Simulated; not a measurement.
**Equation of state of TePd from a dense series**

```xyz
4
Lattice="4.1521 0.0000 0.0000 -2.0760 3.5958 0.0000 0.0000 0.0000 5.6719" Properties=species:S:1:pos:R:3 pbc="T T T"
Te    0.0000    2.3972    1.4180
Te    2.0760    1.1986    4.2539
Pd    0.0000    0.0000    0.0000
Pd    0.0000    0.0000    2.8359
```

Atoms are numbered in the order listed.

The cell is COD entry 9008909, as deposited and not checked against the literature; nothing was relaxed.

Spin polarisation is left out, and whether a magnetic state lies lower isn't shown here.

Spin–orbit coupling is left out, though it moves levels of the heavy atoms by tenths of an eV or more.

Theory: DFT, PBEsol, all-electron LAPW, scalar-relativistic.

Settings: a Γ-centred 11×11×7 k mesh, Fermi–Dirac smearing of 0.03 eV, basis error target 1 meV/atom, no spin polarisation.

The cell is scaled evenly. Fractional coordinates are held (clamped ions).

```csv
V (Å³/atom),P (GPa)
19.900,7.34
20.747,1.60
20.959,0.37
21.171,-0.78
21.382,-1.87
21.594,-2.89
22.017,-4.75
22.441,-6.39
```

(1) Fit a third-order Birch–Murnaghan curve to the pressures.

(2) Predict the pressure at the withheld volume, 20.324 Å³/atom.

Answers

(1) P = (3B0/2)(y^(7/2) − y^(5/2))[1 + (3/4)(B0′ − 4)(y − 1)] with y = (V0/V)^(2/3) fits within 0.01 GPa for V0 = 21.026 Å³/atom, B0 = 115.9 GPa and B0′ = 5.12.

(2) There y = 1.0229, so the fit gives 4.29 GPa; the run gave 4.30 GPa.

Cost: 9 timed runs behind this (inputs of 4 atoms) took 98 s to 2.4 min of wall time each (median 1.7 min), on one thread of Arm Neoverse V1 or Arm Neoverse V2. Launch command: `dft run input.yaml --threads 1 --pin off --max-ram 4096MiB --backend cpu --events-out ev --progress --plain --runs-dir out`. The hosts were shared, so the times are rough. The program was a development build.
